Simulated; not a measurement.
**YTl: further runs on the relaxed cell**

One table from this session's results is given with a row withheld; the runs are named, their logs left out.

Computed with an electronic-structure code (DFT PBE, scalar-relativistic, plane waves, PAW, unless a step's input says otherwise).

1 further run of the same task is left out (set aside as unsound or not needed).

**Starting point**

Symmetry: Pm-3m, No. 221, cubic system. Conventional cell: a = 3.803 Å, b = 3.803 Å, c = 3.803 Å, α = 90.00°, β = 90.00°, γ = 90.00°. Y (site symmetry m-3m) has 8 Tl at 3.29 Å as nearest neighbours. Tl (site symmetry m-3m) is surrounded by 8 Y at 3.29 Å.

As a file:

```cif
data_structure
_symmetry_space_group_name_H-M 'P 1'
_symmetry_Int_Tables_number 1
_cell_length_a 3.8026
_cell_length_b 3.8026
_cell_length_c 3.8026
_cell_angle_alpha 90.000
_cell_angle_beta 90.000
_cell_angle_gamma 90.000
_cell_volume 54.98
loop_
_atom_site_label
_atom_site_type_symbol
_atom_site_fract_x
_atom_site_fract_y
_atom_site_fract_z
_atom_site_occupancy
Y1 Y 0.50000 0.50000 0.50000 1
Tl1 Tl 0.00000 0.00000 0.00000 1
```

It is the result of an earlier relaxation at this level (volume 27.49 Å³/atom; gap on the mesh: none (metal)).

The first run:

Input file input.yaml:

```yaml
crystal:
  lattice:
    - [3.8025898033, 0.0, 0.0]
    - [0.0, 3.8025898033, 0.0]
    - [0.0, 0.0, 3.8025898033]
  atoms:
    - { symbol: "Y", position: [0.5, 0.5, 0.5] }
    - { symbol: Tl, position: [0.0, 0.0, 0.0] }
basis:
  ecutwfc: 420
kpoints:
  mp_grid: { grid: [12, 12, 12] }
  band_path:
    path:
      - [[0.0, 0.0, 0.0], [0.0, 0.5, 0.0], [0.5, 0.5, 0.0], [0.0, 0.0, 0.0], [0.5, 0.5, 0.5], [0.0, 0.5, 0.0]]
      - [[0.5, 0.5, 0.5], [0.5, 0.5, 0.0]]
    npoints: 14
hamiltonian:
  xc: pbe
scf:
  occupations: { method: gaussian, width: 0.1 }
  n_extra_bands: 6
output:
  forces: true
  stress: true
  eigenvalues: true
  populations: true
  dos: { projected: true, de: 0.02, nscf_kmesh: { grid: [18, 18, 18] } }
  bader: true
```

Launch:

```
> dft run input.yaml --threads 1 --pin off --max-ram 2560MiB --backend cpu --events-out ev --progress --plain --runs-dir out
```

Steps of the session up to this table: Bands, states and charges; The cell as listed, for comparison; Volume × 0.97; Point at V/V0 = 1.03; Point at V/V0 = 0.94; Point at V/V0 = 1.06; Volume × 0.91; The cell scaled to 1.10 of its volume; Point at V/V0 = 0.88.

One of the session's tables, all rows but one given; the rest of the session is left out.

It belongs to the step «Energy against volume». 

```
volume (Å³/atom)  energy above the lowest point (meV/atom)  pressure (GPa)
          24.193                                      84.3            9.31
          25.018                                         ?               ?
          25.843                                      18.7            3.86
          26.667                                       4.4            1.78
          27.492                                       0.0            0.00
          28.317                                       4.1           -1.51
          29.142                                      15.4           -2.78
          30.241                                      39.5           -4.18
```

**Question.** Estimate the row for volume (Å³/atom) = 25.018.

Worked estimate for «energy above the lowest point (meV/atom)». A straight line through the neighbours (24.193, 84.3) and (25.843, 18.7) gives 84.3 + (18.7 − 84.3) × (25.018 − 24.193) / (25.843 − 24.193) = 51.5; a parabola fitted to 3 rows on both sides gives 45.3.

As computed: energy above the lowest point (meV/atom): 44.6; pressure (GPa): 6.33. In «energy above the lowest point (meV/atom)» the line misses by +6.9 and the parabola by +0.7.

Wall-clock times with 2 atoms in the input, where recorded: PBE single point (9 runs), 3.8 to 20 s each; PBE cell relaxation, 22 s. They ran on one thread of Arm Neoverse V1. Each time covers all that its run computed. The hosts were shared, so the times are rough. The program was a development build.
